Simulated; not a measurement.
# MgTe: a single-point run

Wanted: a converged single-point run for MgTe, and a check of what comes out. The structure is shown as the input types it.

Program: an electronic-structure code. Level of theory: density functional or hybrid calculation with the settings of its input, plane waves (as first typed). These are calculated values, not measurements.

## Step 1: The system as given

It takes space group P6_3/mmc (No. 194, hexagonal). The conventional cell has a = 4.210 Å, b = 4.210 Å, c = 6.861 Å, α = 90.00°, β = 90.00°, γ = 120.00°. Mg (site symmetry -3m) has 6 Te at 2.98 Å as nearest neighbours. Around Te (site symmetry -6m2) lie 6 Mg at 2.98 Å.

Structure file:

```
Mg Te
1.0
     4.21028    0.00000    0.00000
    -2.10514    3.64621    0.00000
     0.00000    0.00000    6.86091
Mg Te
2 2
Direct
  0.00000 0.00000 0.50000
  0.00000 0.00000 0.00000
  0.33333 0.66667 0.25000
  0.66667 0.33333 0.75000
```

## Step 2: The calculation

input.yaml

```yaml
crystal:
  lattice:
    - [4.2102841606, 0.0, 0.0]
    - [-2.1051420803, 3.6462130402, 0.0]
    - [0.0, 0.0, 6.8609101817]
  atoms:
    - { symbol: Mg, position: [0.0, 0.0, 0.5] }
    - { symbol: Mg, position: [0.0, 0.0, 0.0] }
    - { symbol: Te, position: [0.3333333333, 0.6666666667, 0.25] }
    - { symbol: Te, position: [0.6666666667, 0.3333333333, 0.75] }
kpoints:
  mp_grid: { grid: [6, 6, 4] }
hamiltonian:
  xc: pbe
scf:
  occupations: { method: methfessel_paxton, width: 1.5 }
  n_extra_bands: 5
output:
  forces: true
  stress: true
  eigenvalues: true
```

Started as:

```sh
> dft run input.yaml --threads 4 --pin off --max-ram 4608MiB --backend cpu --events-out ev --progress --plain --runs-dir out
```

Q: Will this input give a usable result? If not, why, and what should change?

The run converged and reported no error. Convergence says nothing about whether the input makes sense.

In the input, scf.occupations.method is methfessel_paxton; scf.occupations.width is 1.5. A smearing this wide moves electrons out of filled levels into empty ones.

The test: delete scf.occupations.width (the default then holds) and set scf.occupations.method to fixed.

Timing: of two timed runs behind this (inputs of 4 atoms), the shorter needed 2.3 s of wall time and the longer 2.6 s, on 4 threads of Arm Neoverse N1. For example: PBE single point, 2.6 s. The hosts were shared with other jobs. The program was a development build.
